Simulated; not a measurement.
NiO2: single point with PBE

Crystal: NiO2.

```
Ni O
1.0
     2.79878    0.00000    0.00000
    -1.39939    2.42382    0.00000
     0.00000    0.00000    4.61827
Ni O
1 2
Direct
  0.00000 0.00000 0.50000
  0.33333 0.66667 0.29396
  0.66667 0.33333 0.70604
```

The cell comes from a database or a generator and needn't be the stable form of this composition.

| Quantity | Value |
| --- | --- |
| Program | unnamed code |
| Task | single point |
| Functional | PBE |
| Potentials or basis | built-in PAW |
| Cutoff | 420 eV (not typed: the program's choice for these potentials) |
| k mesh | 11 × 11 × 6 |
| Occupations | fermi-dirac, width 0.05 eV |
| Spin | collinear spin, random start |
| Starting moments | [0.78, 0.0, 0.0] μB |

```yaml
Pressure: 2.9 GPa
Largest_force: 0.042 eV/Å
Band_gap_on_the_k_mesh: 0.96 eV, indirect (least direct gap 1.22 eV)
Net_moment: 0.00 μB per cell
Absolute_moment: 0.00 μB per cell
```

Forces on the atoms (eV/Å):
```
Ni   0.000  0.000  0.000
O    0.000  0.000  0.042
O    0.000  0.000 -0.042
```

Stress tensor (GPa, compression positive):
```
3.61 0.00 0.00
0.00 3.61 0.00
0.00 0.00 1.34
```

Levels at points of the mesh, in eV from the valence-band top:
Spin up:
| k point | band 11 | band 12 | band 13 | band 14 | band 15 | band 16 | band 17 | band 18 | band 19 | band 20 |
| --- | --- | --- | --- | --- | --- | --- | --- | --- | --- | --- |
| (0.00, 0.00, 0.00) | -2.11 | -1.04 | -1.04 | -0.71 | -0.42 | 2.23 | 2.23 | 7.71 | 11.15 | 14.95 |
| (0.00, 0.00, -0.50) | -2.11 | -2.00 | -1.08 | -1.08 | -0.11 | 2.27 | 2.27 | 9.80 | 9.98 | 14.25 |
Spin down:
| k point | band 13 | band 14 | band 15 | band 16 | band 17 | band 18 |
| --- | --- | --- | --- | --- | --- | --- |
| (0.00, 0.00, 0.00) | -1.04 | -0.71 | -0.42 | 2.23 | 2.23 | 7.71 |
| (0.00, 0.00, -0.50) | -1.08 | -1.08 | -0.11 | 2.27 | 2.27 | 9.80 |

Run time: 4 s on 2 threads of Arm Neoverse V2 (shared host), peak memory 0.37 GiB.

Caveat: odd divisions of the mesh miss points on the zone boundary, where band edges often lie, so the gap on the mesh can be too wide; the pressure holds a Pulay correction of +0.9 GPa for the finite cutoff; the starting moments weren't kept. A k mesh can miss the band edges.
